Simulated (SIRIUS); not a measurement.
Crystal: TaRu.

```
Ta Ru
1.0
     3.18700    0.00000    0.00000
     0.00000    3.18700    0.00000
     0.00000    0.00000    3.18700
Ta Ru
1 1
Cartesian
  1.5935 1.5935 1.5935
  0.0000 0.0000 0.0000
```

| Item | Value |
| --- | --- |
| Program | SIRIUS 7.12.0 |
| Task | single point |
| Functional | PBEsol |
| Potentials or basis | PseudoDojo 0.4.1 PBEsol standard (scalar relativistic) |
| Cutoff | 1152 eV |
| Density cutoff | 4606 eV |
| k mesh | 8 × 8 × 8 |
| Occupations | fermi-dirac, width 0.05 eV |
| Spin | no spin polarisation |

On this cell: pressure -10.5 GPa; largest force zero by symmetry; band gap on the k mesh none (metal or under the smearing width).

The same run follows on a disturbed copy (atoms moved at random, drawn with an rms of 0.05 Å):

```
Ta Ru
1.0
     3.18700    0.00000    0.00000
     0.00000    3.18700    0.00000
     0.00000    0.00000    3.18700
Ta Ru
1 1
Direct
  0.48425 0.49952 0.50697
  0.99765 0.98340 0.00617
```

Problem. What changes?

Solution. The energy (extrapolated to zero smearing) moves by +3.7 meV/atom; pressure -10.2 GPa; largest force 0.231 eV/Å; band gap on the k mesh none (metal or under the smearing width).

Forces in eV/Å, atoms in the order of the input:
```
Ta   0.149 -0.176 -0.009
Ru  -0.149  0.176  0.009
```

Stress tensor (GPa, compression positive):
```
-10.26  -0.11   0.00
 -0.11 -10.38   0.01
  0.00   0.01 -10.00
```

Cost: of two timed runs behind this (PBEsol single point; inputs of 2 atoms), the shorter needed 22 s of wall time and the longer 6.6 min, on one thread of AMD EPYC 9R45 (Zen 5) or Intel Xeon Platinum 8375C (Ice Lake). The hosts were shared, so the times are rough.
